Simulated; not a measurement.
Crystals of one type (F-43m): Bulk modulus and equilibrium volume per atom

Results calculated with an electronic-structure code, not measured. Energy against volume at fixed shape and fractional coordinates by the named method, from the given cell, third-order Birch-Murnaghan fit where the minimum lies in the range, no spin or spin-orbit, a sheet repeats along a, b.

Settings of every row: method PBE; periodic directions 3; potentials PAW; wave cutoff 420 eV.

Limits: cells from prototypes or lists of computed structures, which needn't be the stable phases (ScAs, LuAs, YAs, ScBi, LaAs, LaBi); cells and atoms come from relaxations with PBE.

Limits of some rows: the entry's cell lengths or inner coordinates differ somewhat from later room-temperature determinations (InAs).

Each row is one crystal in space group F-43m (No. 216) with 2 atoms in the cell and the same ratio of atoms; x is the equilibrium volume per atom, y the bulk modulus.

| row | formula | k mesh | smearing width (eV) | equilibrium volume per atom (Å³) | bulk modulus (GPa) |
| --- | --- | --- | --- | --- | --- |
| 1 | BAs | 8x8x8 | 0 | 13.905 | 131.4 |
| 2 | AlAs | 6x6x6 | 0 | 23.500 | 67.3 |
| 3 | GaAs | 6x6x6 | 0 | 23.693 | ? |
| 4 | ScAs | 6x6x6 | 0 | 28.570 | 55.3 |
| 5 | InAs | 6x6x6 | 0.02 | 29.634 | 48.5 |
| 6 | LuAs | 6x6x6 | 0 | 32.012 | 51.6 |
| 7 | YAs | 6x6x6 | 0 | 33.857 | 49.2 |
| 8 | ScBi | 6x6x6 | 0 | 38.258 | 36.1 |
| 9 | LaAs | 6x6x6 | 0 | 39.446 | 41.7 |
| 10 | LaBi | 6x6x6 | 0 | 50.809 | 29.4 |

Question: what bulk modulus should GaAs (row 3) have?

Worked estimate. Within a structure type the bulk modulus often falls roughly as a power of the volume, so take logarithms of both. The shown rows have ln x = 2.632, 3.157, 3.352, 3.389, 3.466, 3.522, 3.644, 3.675, 3.928 and ln y = 4.878, 4.209, 4.013, 3.882, 3.944, 3.896, 3.586, 3.731, 3.381. The means are 3.418 and 3.947; the sums about them are S_xx = 1.081 and S_xy = -1.234, so the exponent is -1.14, and the standard deviation about the line is 7.5 %. Row 3 has ln x = 3.165, so ln y = 3.947 − 1.14 × (3.165 − 3.418) = 4.235 and y = 69.1 GPa.

The calculation gave 58.8 GPa. The line lies 10.3 GPa too high, about 2.2 standard deviations. The line sums up these rows, a set chosen because a line describes it; it is no law, within this structure type or beyond it.

Run times: 50 timed runs behind this (PBE single point; inputs of 2 atoms) took 0.41 to 2 s of wall time each (median 1.1 s), on 2 threads of various Arm Neoverse and Intel Xeon processors. Launch command of the longest: `dft run input.yaml --threads 2 --pin off --max-ram 2764MiB --backend cpu --events-out ev --progress --plain --runs-dir out`. The hosts were shared with other jobs. The program was a development build.
